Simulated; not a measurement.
## NbRu under changes of volume

One of the cells (16.139 Å³/atom); the others are scaled copies at fixed shape and fractional positions:

```xyz
2
Lattice="3.1840 0.0000 0.0000 0.0000 3.1840 0.0000 0.0000 0.0000 3.1840" Properties=species:S:1:pos:R:3 pbc="T T T"
Ru    1.5920    1.5920    1.5920
Nb    0.0000    0.0000    0.0000
```

- Program: an electronic-structure code
- Functional: PBEsol
- Potentials or basis: all-electron LAPW, scalar-relativistic
- Cutoff: 266 eV (chosen from the basis error)
- Basis error allowed: 0.0005 eV/atom
- k mesh: 6 × 6 × 6
- Occupations: fermi-dirac, width 0.05 eV
- Spin: non-collinear spin, ferromagnetic start
- Starting moments: [[0.707, 0.707, 0.0], [0.0, 0.0, 0.0]] μB

```csv
volume (Å³/atom),energy over the lowest point (meV/atom),pressure (GPa)
15.171,6.21,6.0
15.494,0.00,0.3
15.817,4.66,-4.8
16.139,19.05,-9.4
16.462,42.16,-13.4
16.785,?,?
17.108,110.60,-20.3
```

Problem. What does the run at 16.785 Å³/atom give?

Solution. Energy over the lowest point 73.06 meV/atom; pressure -17.1 GPa.

Worked out: A Birch-Murnaghan fit of order 3 (a polynomial in V^(-2/3)) to the other rows has its minimum at 15.51 Å³/atom with B0 = V·E''(V) = 259 GPa and B' = 4.6. It gives 72.94 meV/atom at 16.785 Å³/atom, against the run's 73.06, and -dE/dV = -17.0 GPa, against -17.1.

Energies are extrapolated to zero smearing.

Caveats: the k mesh is thin for a metal, which can move the energy by tens of meV per atom; the starting moments weren't kept (some runs).

The runs don't all hold the same shells in valence.

Time and hardware: 7 timed runs behind this (PBEsol single point; inputs of 2 atoms) took 66 s to 1.9 min of wall time each (median 70 s), on one thread of Intel Xeon Platinum 8488C (Sapphire Rapids). Launch command: `dft run input.yaml --threads 1 --pin off --max-ram 2560MiB --backend cpu --events-out ev --progress --plain --runs-dir out`. The hosts were shared, and the program was a development build.
